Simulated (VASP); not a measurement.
# CaS: restarted molecular dynamics, 2 variants

CaS, Fm-3m (no. 225), 8 atoms in the cell. PBE, molecular dynamics; PAW potentials Ca_pv, S (PBE set).

| Restart from | Temperature at the end (K) | The same without a restart (K) | Potential energy at the end (eV/atom) | The same without a restart (eV/atom) | Electronic steps in the first step after the restart | Time (s) |
|---|---|---|---|---|---|---|
| CONTCAR with velocities, WAVECAR read | 539.0 | 539.0 | -5.15974 | -5.15974 | 4 | 346 |
| CONTCAR with velocities, no WAVECAR | 539.0 | 539.0 | -5.15973 | -5.15974 | 14 | 339 |

Limits: 120 fs of 8 atoms are too short for converged averages.

## Input of the first row

INCAR.step1:
```
SYSTEM = CaS
GGA = PE
PREC = Normal
ENCUT = 260
EDIFF = 1E-6
NELMIN = 4
NELM = 60
ALGO = Normal
LREAL = Auto
LASPH = .TRUE.
ISMEAR = 0
SIGMA = 0.05
ISYM = 0
LWAVE = .TRUE.
LCHARG = .FALSE.
IBRION = 0
NSW = 30
POTIM = 2.0
TEBEG = 1000
ISIF = 2
RANDOM_SEED = 300317 0 0
MDALGO = 1
ANDERSEN_PROB = 0.0
KPAR = 2
```

INCAR.step2, as INCAR.step1 but for:
```
- LWAVE = .TRUE.
+ LWAVE = .FALSE.
```

KPOINTS:
```
k-points
0
Monkhorst-Pack
  2 2 2
```

POSCAR.step1:
```
CaS
1.0
    5.6860000000      0.0000000000      0.0000000000
    0.0000000000      5.6860000000      0.0000000000
    0.0000000000      0.0000000000      5.6860000000
Ca S
4 4
Direct
    0.0000000000      0.0000000000      0.0000000000
    0.0000000000      0.5000000000      0.5000000000
    0.5000000000      0.0000000000      0.5000000000
    0.5000000000      0.5000000000      0.0000000000
    0.5000000000      0.0000000000      0.0000000000
    0.5000000000      0.5000000000      0.5000000000
    0.0000000000      0.0000000000      0.5000000000
    0.0000000000      0.5000000000      0.0000000000
```

Commands (each step's output is kept before the next begins):
```
cat potpaw_PBE.64/Ca_pv/POTCAR potpaw_PBE.64/S/POTCAR > POTCAR
cp INCAR.step1 INCAR
cp POSCAR.step1 POSCAR
mpirun -np 2 vasp_std > vasp.out
cp CONTCAR POSCAR
cp INCAR.step2 INCAR
mpirun -np 2 vasp_std > vasp.out
```

Changes of the last row against the first:
```
(step 1)
- LWAVE = True
+ LWAVE = False
```

VASP 6.6.1 took 346 s on 2 cores (AMD EPYC 7R43 (Zen 3)), a shared host.
